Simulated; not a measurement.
A crystal relaxed with r2SCAN has space group R3m:H (No. 160) and a = 4.491 Å, c = 21.990 Å.

```csv
atom,site,x,y,z
Cd,3a,0.6667,0.3333,0.3281
Cd,3a,0.3333,0.6667,0.1718
Te,3a,0.3333,0.6667,0.0427
Xx,3a,0.6667,0.3333,0.2074
```

With r2SCAN the gap is 0.64 eV and direct, at Γ. HSE06 gives a direct gap of 1.04 eV at Γ. Meshes: r2SCAN 6×6×6, HSE06 4×4×4.

Question: Which element is Xx?
A. S
B. O
C. Se

Answer: C. Xx is Se: a 4-atom cell of Cd2TeSe (R3m) from a materials database. Around Cd lie 1 Se at 2.65 Å and 3 Te at 2.80 Å; around Cd lie 3 Se at 2.71 Å and 1 Te at 2.84 Å; around Te lie 4 Cd at 2.80–2.84 Å; around Se lie 4 Cd at 2.65–2.71 Å.

The values are computed, spin-unpolarised, and not measurements.

Spin-orbit coupling is left out, which matters wherever the heavy atoms make up the band edges.

Timing: 6 timed runs behind this (inputs of 4 atoms) needed 32 s to 7.3 min of wall time each (median 80 s), on 2 threads of Arm Neoverse N1. The hosts were shared, and the program was a development build.
